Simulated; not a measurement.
Input and command of a plane-wave DFT calculation:

```yaml
crystal:
  lattice:
    - [1.7484856996, -9.085398204, 0.0]
    - [6.9939427984, 6.056932136, 0.0]
    - [0.0, 0.0, 13.7021675325]
  atoms:
    - { symbol: Co, position: [0.6666666667, 0.3333333333, 0.1173720661], spin: 3.0 }
    - { symbol: Te, position: [0.2380952381, 0.1904761905, 0.1173720661] }
    - { symbol: Te, position: [0.8095238095, 0.0476190476, 0.1173720661] }
    - { symbol: Te, position: [0.5238095238, 0.619047619, 0.1173720661] }
    - { symbol: Te, position: [0.0952380952, 0.4761904762, 0.1173720661] }
    - { symbol: Te, position: [0.380952381, 0.9047619048, 0.1173720661] }
    - { symbol: Te, position: [0.9523809524, 0.7619047619, 0.1173720661] }
    - { symbol: Te, position: [0.9047619048, 0.5238095238, 0.6174164537] }
    - { symbol: Te, position: [0.4761904762, 0.380952381, 0.6174164537] }
    - { symbol: Te, position: [0.0476190476, 0.2380952381, 0.6174164537] }
    - { symbol: Te, position: [0.7619047619, 0.8095238095, 0.6174164537] }
    - { symbol: Te, position: [0.3333333333, 0.6666666667, 0.6174164537] }
    - { symbol: Te, position: [0.619047619, 0.0952380952, 0.6174164537] }
    - { symbol: Te, position: [0.1904761905, 0.9523809524, 0.6174164537] }
    - { symbol: Te, position: [0.9047619048, 0.5238095238, 0.8826279339] }
    - { symbol: Te, position: [0.4761904762, 0.380952381, 0.8826279339] }
    - { symbol: Te, position: [0.0476190476, 0.2380952381, 0.8826279339] }
    - { symbol: Te, position: [0.7619047619, 0.8095238095, 0.8826279339] }
    - { symbol: Te, position: [0.3333333333, 0.6666666667, 0.8826279339] }
    - { symbol: Te, position: [0.619047619, 0.0952380952, 0.8826279339] }
    - { symbol: Te, position: [0.1904761905, 0.9523809524, 0.8826279339] }
    - { symbol: Te, position: [0.6666666667, 0.3333333333, 0.3825835463] }
    - { symbol: Te, position: [0.2380952381, 0.1904761905, 0.3825835463] }
    - { symbol: Te, position: [0.8095238095, 0.0476190476, 0.3825835463] }
    - { symbol: Te, position: [0.5238095238, 0.619047619, 0.3825835463] }
    - { symbol: Te, position: [0.0952380952, 0.4761904762, 0.3825835463] }
    - { symbol: Te, position: [0.380952381, 0.9047619048, 0.3825835463] }
    - { symbol: Te, position: [0.9523809524, 0.7619047619, 0.3825835463] }
    - { symbol: Mo, position: [0.6666666667, 0.3333333333, 0.7500222449] }
    - { symbol: Mo, position: [0.2380952381, 0.1904761905, 0.7500222449] }
    - { symbol: Mo, position: [0.8095238095, 0.0476190476, 0.7500222449] }
    - { symbol: Mo, position: [0.5238095238, 0.619047619, 0.7500222449] }
    - { symbol: Mo, position: [0.0952380952, 0.4761904762, 0.7500222449] }
    - { symbol: Mo, position: [0.380952381, 0.9047619048, 0.7500222449] }
    - { symbol: Mo, position: [0.9523809524, 0.7619047619, 0.7500222449] }
    - { symbol: Mo, position: [0.9047619048, 0.5238095238, 0.2499777551] }
    - { symbol: Mo, position: [0.4761904762, 0.380952381, 0.2499777551] }
    - { symbol: Mo, position: [0.0476190476, 0.2380952381, 0.2499777551] }
    - { symbol: Mo, position: [0.7619047619, 0.8095238095, 0.2499777551] }
    - { symbol: Mo, position: [0.3333333333, 0.6666666667, 0.2499777551] }
    - { symbol: Mo, position: [0.619047619, 0.0952380952, 0.2499777551] }
    - { symbol: Mo, position: [0.1904761905, 0.9523809524, 0.2499777551] }
  host:
    lattice:
      - [3.4969713992, 0.0, 0.0]
      - [-1.7484856996, 3.028466068, 0.0]
      - [0.0, 0.0, 13.7021675325]
    atoms:
      - { symbol: Te, position: [0.3333333333, 0.6666666667, 0.1173720661] }
      - { symbol: Te, position: [0.6666666667, 0.3333333333, 0.6174164537] }
      - { symbol: Te, position: [0.6666666667, 0.3333333333, 0.8826279339] }
      - { symbol: Te, position: [0.3333333333, 0.6666666667, 0.3825835463] }
      - { symbol: Mo, position: [0.3333333333, 0.6666666667, 0.7500222449] }
      - { symbol: Mo, position: [0.6666666667, 0.3333333333, 0.2499777551] }
basis:
  ecutwfc: 420
  xc_grid: 2
kpoints:
  mp_grid: { grid: [2, 2, 2], shift: [0.0, 0.0, 0.0] }
hamiltonian:
  xc: pbe
  dispersion: d3bj
scf:
  occupations: { method: gaussian, width: 0.01 }
output:
  forces: true
  stress: false
  eigenvalues: true
  populations: true
  charged_corrections:
    defect_position: [0.66666667, 0.33333333, 0.11737207]
    epsilon: [[22.4657, 0.0, 0.0], [0.0, 22.4657, 0.0], [0.0, 0.0, 13.2062]]
  write_density: true
  write_potential: true
  elf: true
  volumetric_format: npy
magnetization:
  spin_polarized: true
relax:
  adjacent_minimum: "off"
  f_tol: 0.025
  max_steps: 45
```

```bash
dft run input.yaml --threads 4 --pin off --max-ram 10240MiB --backend cpu --events-out ev --progress --plain --runs-dir out
```

Processor: Intel(R) Xeon(R) 6975P-C (Granite Rapids), 4 threads, on a host shared with other jobs.

Task: Estimate time, memory and problem size.

Result: About 8.3 min on 4 threads of Intel(R) Xeon(R) 6975P-C (Granite Rapids), on a shared host, peak memory 7.2 GiB. It solves 389 bands at 4 k points (the mesh reduced by symmetry) with about 19917 plane waves, in 93 SCF iterations over 6 ionic steps.
